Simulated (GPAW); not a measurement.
Crystal: Li2Se.

```
CELL_PARAMETERS angstrom
0.00000 3.00250 3.00250
3.00250 0.00000 3.00250
3.00250 3.00250 0.00000
ATOMIC_POSITIONS crystal
Se 0.00000 0.00000 0.00000
Li 0.75000 0.75000 0.75000
Li 0.25000 0.25000 0.25000
```

- Program: GPAW 26.7.0
- Task: relaxation of cell and atoms
- Functional: PBEsol
- Dispersion: D3(BJ)+ATM
- Potentials or basis: PAW data sets generated in the run's folder for this functional
- Cutoff: 800 eV
- Basis: pw
- k mesh: 8 × 8 × 8
- Occupations: fermi-dirac, width 0.05 eV
- Spin: no spin polarisation

At the start: pressure -2.7 GPa; volume 18.05 Å³/atom.

Question: Where does the relaxation end?

Answer: Over 4 steps the energy falls by 12.1 meV/atom and the volume is 16.68 Å³/atom (-7.6 %); space group Fm-3m (No. 225, to 0.05 Å).

The path:
```
step  energy change (eV)  largest force (eV/Å)  pressure (GPa)  volume (Å³)
   1              0.0000                0.0000           -2.66        54.14
   2             -0.0038                0.0000           -2.54        53.90
   3             -0.0361                0.0000            0.24        49.72
   4             -0.0364                0.0000           -0.02        50.04
```

Final structure:
```yaml
crystal:
  lattice:
    - [0.00000, 2.92489, 2.92489]
    - [2.92489, 0.00000, 2.92489]
    - [2.92489, 2.92489, 0.00000]
  atoms:
    - { symbol: Se, position: [0.00000, 0.00000, 0.00000] }
    - { symbol: Li, position: [0.75000, 0.75000, 0.75000] }
    - { symbol: Li, position: [0.25000, 0.25000, 0.25000] }
```

Caveat: the real-space grid changes only in steps as the cell moves.

Run time: the GPAW run behind this (3 atoms in its input) needed 71 s of wall time on one thread of Arm Neoverse V1. The host was shared with other jobs, which can slow a run.
